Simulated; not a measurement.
## NaAlGe: a prediction, then the measurements

Method: DFT PBE, scalar-relativistic, plane waves, PAW.

Plane waves to 420 eV, a k mesh through Γ of 8×8×6 on the computed 6-atom cell and Gaussian smearing (0.10 eV); no spin polarisation.

Relaxed structure, symmetry kept:

```xyz
6
Lattice="4.1892 0.0000 0.0000 0.0000 4.1892 0.0000 0.0000 0.0000 7.4250" Properties=species:S:1:pos:R:3 pbc="T T T"
Na    2.0946    0.0000    4.7471
Na    0.0000    2.0946    2.6779
Al    0.0000    0.0000    0.0000
Al    2.0946    2.0946    0.0000
Ge    2.0946    0.0000    1.5975
Ge    0.0000    2.0946    5.8276
```

| Property | Result |
| --- | --- |
| Space group | P4/nmm (No. 129) |
| Volume per atom | 21.72 Å³ |
| Formation energy from the elements' standard states (uncorrected) | -0.197 eV/atom |
| Kohn–Sham band gap | none (metal) |
| Density of states at the Fermi level | 0.40 states/eV per cell |
| Löwdin character within 0.5 eV of the Fermi level | Ge 4p 44 %, Al 3s 21 %, Al 3p 18 %, unprojected 6 % |
| Bulk modulus | 35 GPa |
| Its pressure derivative | 5.3 |
| Bader charges (e) | Na (2 in the cell) 0.79, Al (2 in the cell) 1.33, Ge (2 in the cell) -2.12 |

**The experiment to reproduce.**

From “Topological Semimetal KAlGe with Novel Electronic Instability”, 2024, arxiv:2412.17194, for a bulk crystal of NaAlGe: lattice constant a 4.1634 ± 0.0002 Å; lattice constant c 7.4146 ± 0.0004 Å.

Against the measured lattice constant a of NaAlGe, 4.1634 Å (quoted in the paper above), the calculated 4.189 Å is off by +0.6 %. Measured lattice constant c of NaAlGe: 7.4146 Å (quoted in the paper above). This calculation gives 7.425 Å (+0.1 %). The calculation is for 0 K without zero-point motion.

Time and hardware: 12 of the runs behind this took 1.4 s to 1.7 min of wall time each (median 66 s), on one thread (processor not recorded). Among them: PBE fixed-volume relaxation (7 runs), 50 to 91 s each; PBE cell relaxation, 91 s; PBE single point, 1.7 min. The times give a sense of scale, and aren't a controlled comparison. The program was a development build.
